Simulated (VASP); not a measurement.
# SnS (Fm-3m) in VASP: a series of runs, part 2 of 2

VASP 6.6.1. Earlier steps stand in the parts before.

## 3. Relaxation of cell and atoms, PBE+D3(BJ)

This run uses another cell than the first one, of 24.39 Å³/atom, 1.017 times its volume.

The input, INCAR:

```
SYSTEM = SnS
ALGO = Normal ; EDIFF = 1E-6
EDIFFG = -0.005 ; ENCUT = 600
GGA = PE ; IBRION = 2
ISIF = 3 ; ISMEAR = 0
IVDW = 12 ; LASPH = .True.
LCHARG = .False. ; LREAL = .False.
LWAVE = .False. ; NELM = 100
NSW = 100 ; PREC = Accurate
SIGMA = 0.02
```

The input, KPOINTS:

```
k-points
0
Gamma
  8 8 8
  0 0 0
```

The input, POSCAR:

```
SnS
1.0
    0.0000000000      2.9000000000      2.9000000000
    2.9000000000      0.0000000000      2.9000000000
    2.9000000000      2.9000000000      0.0000000000
Sn S
1 1
Direct
    0.5000000000      0.5000000000      0.5000000000
    0.0000000000      0.0000000000      0.0000000000
```

Potentials or basis: VASP PAW PBE potentials, release 64 (Sn_d, S).

Launch:

```bash
$ cat potpaw_PBE.64/Sn_d/POTCAR potpaw_PBE.64/S/POTCAR > POTCAR
$ mpirun -np 1 vasp_std > vasp.out
```

Run time: 39 s. Hardware: 1 thread of Intel Xeon Platinum 8488C (Sapphire Rapids), shared host; peak memory 0.22 GiB.

It converged, with:

* Free energy: -9.4530 eV
* Relaxed volume: 23.98 Å³/atom
* Relaxed cell: a = 4.078 Å, b = 4.078 Å, c = 4.078 Å, α = 60.00°, β = 60.00°, γ = 60.00°
* Space group after relaxing (to 0.05 Å): Fm-3m (No. 225)
* Energy gained by relaxing: 1.2 meV/atom
* Ionic steps: 3
* Pressure after relaxing: 0.0 GPa
* Band gap on the k mesh: 0.66 eV, indirect (least direct gap 0.72 eV)
* Dispersion energy per atom: -0.342 eV

Step by step:
| step | energy change (eV) | largest force (eV/Å) | pressure (GPa) | volume (Å³) |
| --- | --- | --- | --- | --- |
| 1 | 0.0000 | 0.0000 | -0.97 | 48.78 |
| 2 | -0.0022 | 0.0000 | 0.23 | 47.74 |
| 3 | -0.0024 | 0.0000 | 0.02 | 47.96 |

Final structure:
```cif
data_structure
_symmetry_space_group_name_H-M 'P 1'
_symmetry_Int_Tables_number 1
_cell_length_a 4.0782
_cell_length_b 4.0782
_cell_length_c 4.0782
_cell_angle_alpha 60.000
_cell_angle_beta 60.000
_cell_angle_gamma 60.000
_cell_volume 47.96
loop_
_atom_site_label
_atom_site_type_symbol
_atom_site_fract_x
_atom_site_fract_y
_atom_site_fract_z
_atom_site_occupancy
Sn1 Sn 0.50000 0.50000 0.50000 1
S1 S 0.00000 0.00000 0.00000 1
```

Levels at points of the mesh, in eV from the valence-band top:
```tsv
k point	band 8	band 9	band 10	band 11	band 12	band 13
(0.00, 0.00, 0.00)	-2.66	-2.66	-2.66	4.90	4.90	4.90
(0.50, 0.00, 0.00)	-2.44	-2.44	0.00	0.72	1.44	1.44
(0.50, 0.50, 0.00)	-5.85	-4.07	-4.07	2.97	5.55	5.55
```

Caveat: spin-orbit coupling is left out, which moves the levels of the heavy elements.

## 4. Single point, PBE+D3(BJ)

This run uses another cell than the first one, of 24.39 Å³/atom, 1.017 times its volume.

The input, INCAR:

```
  PREC = Accurate
  ENCUT = 520
  EDIFF = 1E-7
  ISMEAR = 0
  SIGMA = 0.1
  LREAL = F
  LASPH = T
  NELM = 80
  ALGO = Fast
  ISIF = 2
  LWAVE = F
  LCHARG = F
  GGA = PE
  IVDW = 12
  NBANDS = 17
```

The input, KPOINTS:

```
Automatic mesh
0
Gamma
  6 6 6
```

POSCAR is that of step 3.

Potentials or basis: VASP PAW PBE potentials, release 64 (Sn_d, S).

Launch:

```bash
$ cat potpaw_PBE.64/Sn_d/POTCAR potpaw_PBE.64/S/POTCAR > POTCAR
$ mpirun -np 1 vasp_std > vasp.out
```

OUTCAR:

```text
PREC = Accurate
   ENCUT = 520
   EDIFF = 1E-7
   ISMEAR = 0
   LREAL = F
   LASPH = T
   NELM = 80
   ISIF = 2
   GGA = PE
   IVDW = 12
 IVDW          = 12

 ion  position               nearest neighbor table
   1  0.500  0.500  0.500-   2 2.90   2 2.90   2 2.90   2 2.90   2 2.90   2 2.90
   2  0.000  0.000  0.000-   1 2.90   1 2.90   1 2.90   1 2.90   1 2.90   1 2.90

  LATTYP: Found a face centered cubic cell.
 ALAT       =     5.8000000000

  Lattice vectors:

[... 498 lines left out ...]

------------------------ aborting loop because EDIFF is reached ----------------------------------------

 Edisp (eV)   -0.67188

 E8    (eV) :    -0.2903

  FORCE on cell =-STRESS in cart. coord.  units (eV):
  Direction    XX          YY          ZZ          XY          YZ          ZX
  --------------------------------------------------------------------------------------
  -------------------------------------------------------------------------------------
  Total      -0.41394    -0.41394    -0.41394     0.00000     0.00000     0.00000
  in kB     -13.59648   -13.59648   -13.59648     0.00000     0.00000     0.00000
  external pressure =      -13.60 kB  Pullay stress =        0.00 kB

 VOLUME and BASIS-vectors are now :
 -----------------------------------------------------------------------------
  energy-cutoff  :      520.00
  volume of cell :       48.78
      direct lattice vectors                 reciprocal lattice vectors
     0.000000000  2.900000000  2.900000000    -0.172413793  0.172413793  0.172413793
     2.900000000  0.000000000  2.900000000     0.172413793 -0.172413793  0.172413793
     2.900000000  2.900000000  0.000000000     0.172413793  0.172413793 -0.172413793

 POSITION                                       TOTAL-FORCE (eV/Angst)
 -----------------------------------------------------------------------------------
      2.90000      2.90000      2.90000        -0.000000     -0.000000      0.000000
      0.00000      0.00000      0.00000         0.000000      0.000000     -0.000000
 -----------------------------------------------------------------------------------
    total drift:                                0.000000     -0.000000      0.000000

  FREE ENERGIE OF THE ION-ELECTRON SYSTEM (eV)
  ---------------------------------------------------
  free  energy   TOTEN  =        -9.4644648808 eV

  energy  without entropy=       -9.4644647615  energy(sigma->0) =       -9.46446482
```

Run time: 7.1 s. Hardware: 1 thread of Intel Xeon 6975P-C (Granite Rapids), shared host; peak memory 0.18 GiB.

What came out:

```
Free energy                : -9.4645 eV
Pressure                   : -1.4 GPa
Band gap on the k mesh     : 0.63 eV, direct
Dispersion energy per atom : -0.336 eV
```

Caveat: spin-orbit coupling is left out, which moves the levels of the heavy elements.

## 5. The runs side by side

| task | cell | k mesh | cutoff (eV) | smearing | gap on the mesh (eV) | pressure (GPa) |
| --- | --- | --- | --- | --- | --- | --- |
| single point | Fm-3m, 23.99 Å³/atom | 8 × 8 × 8 | 520 | gaussian 0.02 eV | 0.66 | -0.1 |
| relaxation of cell and atoms | relaxed | 8 × 8 × 8 | 600 | gaussian 0.02 eV | 0.66 | 0.0 |
| single point | Fm-3m, 24.39 Å³/atom | 6 × 6 × 6 | 520 | gaussian 0.1 eV | 0.63 | -1.4 |

Alike in all rows: level PBE+D3(BJ); potentials or basis VASP PAW PBE potentials, release 64 (Sn_d, S); no spin polarisation.

Caveats: spin-orbit coupling is left out, which moves the levels of the heavy elements.

Total energies depend on the potentials used, so only differences within one code and one set of settings carry meaning.
